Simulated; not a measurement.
# Ti3AlC2 as a strained film

All numbers below come from an electronic-structure code, DFT r2SCAN, scalar-relativistic, plane waves, PAW. Run with 500 eV cutoff, 12×12×2 k-mesh, Gaussian smearing of 0.10 eV, no spin polarisation.

Starting point, cell and atoms relaxed:

```
CELL_PARAMETERS angstrom
3.06907 0.00000 0.00000
-1.53454 2.65789 0.00000
0.00000 0.00000 18.63169
ATOMIC_POSITIONS crystal
Ti 0.00000 0.00000 0.00000
Ti 0.00000 0.00000 0.50000
Ti 0.33333 0.66667 0.12710
Ti 0.66667 0.33333 0.62710
Ti 0.33333 0.66667 0.37290
Ti 0.66667 0.33333 0.87290
Al 0.00000 0.00000 0.25000
Al 0.00000 0.00000 0.75000
C 0.33333 0.66667 0.56942
C 0.66667 0.33333 0.06942
C 0.33333 0.66667 0.93058
C 0.66667 0.33333 0.43058
```

The a-b plane is strained alike in both directions, as on a substrate, while c and the atoms relax within the symmetry that the strain leaves. Stress is positive in compression; energies are free energies at the smearing used, per atom. In a metal the modulus and the response of c depend on the k mesh and the smearing, and in simple metals such as Al they can be off by tens of per cent.

```
strain (%) c (Å)  σ in plane (GPa)  ΔE (meV/atom)
      -2.0  18.7982              9.23          14.13
      -1.0  18.7142              4.44           3.46
      +0.0  18.6317              0.00           0.00
      +1.0  18.5495             -4.12           3.31
      +2.0  18.4687             -7.92          12.95
```

Q: Get the biaxial modulus twice, from the stresses and from the energies of the innermost pair.

A: From stress: M = −Δσ/Δε = (4.44 − (-4.12)) / 0.020 = 428 GPa. Two in-plane directions each store σε/2, so the energy density is Mε²: M = (mean ΔE)/(V ε²) = 3.38 meV / (12.665 Å³ × 0.010²) × 0.16022 GPa Å³/meV = 428 GPa. The two agree.

Q: How well does Mε², with M from the stresses, predict the outermost points?

A: 13.5 meV predicted against 14.1 computed at -2.0 %; 13.5 meV predicted against 13.0 computed at +2.0 %. The departures hold terms beyond second order and the noise of the energies.

Q: How does c respond, and up to what thickness can a film with 1 % or 2 % misfit stay coherent on a thick substrate?

A: c answers with ε_c = −0.44 ε. In an isotropic solid that ratio is 2ν/(1 − ν), so ν = r/(2 + r) = 0.18. A film of thickness h stores Mε²h per area, 42.8 mJ/m² per nm at 1 %. The Matthews–Blakeslee balance for pure edge misfit dislocations, h = b/(8πf(1 + ν)) × (ln(h/b) + 1), with b taken as the in-plane vector a = 3.07 Å, solved by iteration, gives 3.6 nm at f = 1 % and 1.2 nm at 2 %. This is an isotropic estimate in which the moduli cancel; the real Burgers vector, glide system, anisotropy and slow kinetics can shift it by a factor of a few, mostly upward.

Cost: 5 runs of about 15 core-minutes in all, on Arm Neoverse V2 (shared hosts).

The film resists in-plane strain strongly, and the biaxial modulus of 428 GPa is closer to that of a binary carbide than of a typical ductile metal. The likely reason is the network of edge-sharing Ti6C octahedra, whose directional Ti d–C p bonds must stretch or bend when the basal plane is strained, while the softer Ti–Al bonding adds less. Stress and energy both rise faster in compression than in tension at each strain magnitude, the usual anharmonicity of a bond whose repulsive wall is steeper than its attractive side.

The axis c shrinks steadily from the most compressed to the most stretched film, but only moderately. In a hexagonal crystal this response measures 2C13/C33, so the value of 0.18 is an effective ratio and not the Poisson ratio for uniaxial loading. At 2 % misfit the estimated critical thickness is less than one c repeat, where continuum dislocation theory loses its meaning. How the change in c divides between carbide slabs and Al layers can't be told without the strained atomic positions.
